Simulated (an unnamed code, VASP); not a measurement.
Two plane-wave programs on ZrS

Contents of INCAR:

```
PREC = Accurate
ENCUT = 600
EDIFF = 1E-7
ISMEAR = -1
SIGMA = 0.05
LREAL = F
LASPH = T
NELM = 60
ALGO = Normal
ISIF = 3
LWAVE = F
LCHARG = F
METAGGA = R2SCAN
LMIXTAU = T
IBRION = 2
NSW = 40
EDIFFG = -0.01
```

The input KPOINTS:

```
regular mesh
0
Gamma
  9 9 9
```

Contents of POSCAR:

```
ZrS
1.0
    0.0000000000      2.6250000000      2.6250000000
    2.6250000000      0.0000000000      2.6250000000
    2.6250000000      2.6250000000      0.0000000000
Zr S
1 1
Direct
    0.0000000000      0.0000000000      0.0000000000
    0.5000000000      0.5000000000      0.5000000000
```

Contents of input.yaml:

```yaml
crystal:
  lattice:
    - [0.0, 2.625, 2.625]
    - [2.625, 0.0, 2.625]
    - [2.625, 2.625, 0.0]
  atoms:
    - { symbol: Zr, position: [0.0, 0.0, 0.0] }
    - { symbol: S, position: [0.5, 0.5, 0.5] }
hamiltonian:
  xc: r2scan
  pseudopotentials: { kind: paw }
kpoints:
  mp_grid: { grid: [9, 9, 9] }
scf:
  occupations: { method: fermi_dirac, width: 0.05 }
output:
  forces: true
  stress: true
  eigenvalues: true
  write_density: true
  write_potential: true
  elf: true
  volumetric_format: npy
relax:
  f_tol: 0.01
  max_steps: 40
  cell: { stress_tol: 0.05 }
```

Alike in both runs: task relaxation of cell and atoms; functional r2SCAN; k mesh 9 × 9 × 9; occupations fermi-dirac, width 0.05 eV; no spin polarisation.

|  | VASP | unnamed code |
| --- | --- | --- |
| version | VASP 6.6.1 | unnamed code |
| potentials or method | VASP PAW PBE potentials, release 64 (Zr_sv, S) | unnamed-code PAW |
| plane-wave cutoff (eV) | 600 | 500 |
| valence electrons in the cell | 18 | 18 |

```csv
,VASP,unnamed code,unnamed code less VASP
"gap on the k mesh at the Fermi level, each at its own relaxed structure (eV)",none,none,-
relaxed volume (Å³/atom),17.83,17.83,+0.003
relaxed cell length with the largest relative difference (Å),3.694,3.694,+0.0002
energy change over the relaxation (meV/atom),-2,-2,0.0
```

A gap of «none» marks a metal or a gap that the smearing closes.

Caveats: the bands computed are all filled at some k points, so no gap is given (VASP); the PAW data sets were made with another functional, which shifts forces and pressure a little (VASP); the plane-wave basis is chosen anew once the cell has moved, so the energies of steps on either side of that aren't comparable (unnamed code); the PAW data sets come from PBE, with cores solved anew for the run's functional, which leaves a small shift of forces and pressure (unnamed code).

Time and hardware:

- unnamed code: 9 s of wall time on 2 threads of an Arm Neoverse V1, started by `dft run input.yaml --threads 2 --pin off --max-ram 5632MiB --backend cpu --events-out ev --progress --plain --runs-dir out`.

Each time is that of a single run on a host shared with other jobs, which can slow it. The unnamed code's time covers its whole relaxation, of 4 steps. The unnamed code was a development build. These times show the scale of the cost.
